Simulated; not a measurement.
(001) slab cut from the bulk of Hf₂S, P6_3/mmc (No. 194); the slab's formula is Hf2S:

```
CELL_PARAMETERS angstrom
3.38818 0.00000 0.00000
-1.69409 2.93425 0.00000
0.00000 0.00000 30.33229
ATOMIC_POSITIONS crystal
Hf 0.33333 0.66667 0.24726
S 0.00000 0.00000 0.30540
Hf 0.33333 0.66667 0.36355
Hf 0.66667 0.33333 0.44186
S 0.00000 0.00000 0.50000
Hf 0.66667 0.33333 0.55814
Hf 0.33333 0.66667 0.63645
S 0.00000 0.00000 0.69460
Hf 0.33333 0.66667 0.75274
```

Level of theory: DFT PBE, scalar-relativistic, plane waves, PAW. Cutoff 420 eV; k points 12×12×1 on the computed 9-atom cell (Γ-centred); Gaussian smearing, width 0.10 eV; no spin polarisation. The cell repeats along c with a dipole correction in the vacuum.

Task: What forces act on the atoms?

Result:
```
atom Fx (eV/Å) Fy (eV/Å) Fz (eV/Å)
 Hf1      0.000      0.000      0.317
  S2      0.000      0.000     -0.152
 Hf3      0.000      0.000     -0.235
 Hf4      0.000      0.000      0.071
  S5      0.000      0.000      0.000
 Hf6      0.000      0.000     -0.071
 Hf7      0.000      0.000      0.235
  S8      0.000      0.000      0.152
 Hf9      0.000      0.000     -0.317
```

Spin–orbit coupling is left out, which can shift energies with elements as heavy as these.

Cost: 1 run of about 1.4 core-minutes, on Arm Neoverse V2 (shared hosts).